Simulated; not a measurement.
# Cs₂AgF₄: the relaxed cell by functional

The starting cell is an entry of the Crystallography Open Database (1974):

```
Cs Ag F
1.0
    -2.29050    2.29050    7.09600
     2.29050   -2.29050    7.09600
     2.29050    2.29050   -7.09600
Cs Ag F
2 1 4
Cartesian
  0.0000 0.0000 5.1091
  0.0000 0.0000 9.0829
  0.0000 0.0000 0.0000
  0.0000 0.0000 2.1288
  0.0000 0.0000 12.0632
  0.0000 2.2905 0.0000
  2.2905 0.0000 0.0000
```

Atoms and cell were relaxed at zero pressure with plane-wave PAW DFT (one set of PAW datasets, made under PBE, for all functionals; 420 eV; 7×7×7 Γ-centred mesh, fermi-dirac occupations of width 0.100 eV; no spin polarisation, no spin-orbit coupling, no dispersion correction), keeping the symmetry (I4/mmm, No. 139).

Problem. How do the functionals compare with each other and with the entry?

Solution. The relaxed conventional cells:

```
functional  a (Å)   c (Å)  volume (Å³/atom)  formation energy (eV/atom)
       LDA  4.336  14.125             18.97                      -2.279
    PBEsol  4.446  14.385             20.31                      -2.094
       PBE  4.571  14.706             21.95                      -2.085
 the entry  4.581  14.192             21.27                           –
```

LDA gives the smallest volume and PBE the largest, 15.7 % more, the usual order, since LDA overbinds and PBE's gradient terms loosen the lattice. Against the entry's volume: LDA -10.8 %, PBEsol -4.5 %, PBE +3.2 %. No verdict is drawn from this: no functional comes within 3 %, so the entry may be off as well as the functionals. The formation energies span 0.19 eV an atom, lowest under LDA.

Caveats: each relaxation keeps the start's symmetry, so a distorted cell may lie lower; computed cells are at 0 K with fixed nuclei, while the entry holds thermal expansion, often some tenths of a per cent in volume and more in soft crystals; the relaxed cell lies far from the entry, by an error of the functional or of the entry; formation energies are at zero smearing against the elements' usual phases under the same functional, gases as free molecules, uncorrected.

Run times: 4 timed runs behind this (inputs of 7 atoms) took 45 to 77 s of wall time each, on 2 threads of Intel Xeon Platinum 8488C (Sapphire Rapids). Launch command: `dft run input.yaml --threads 2 --pin off --max-ram 5632MiB --backend cpu --events-out ev --progress --plain --runs-dir out`. The hosts were shared with other jobs. The program was a development build.
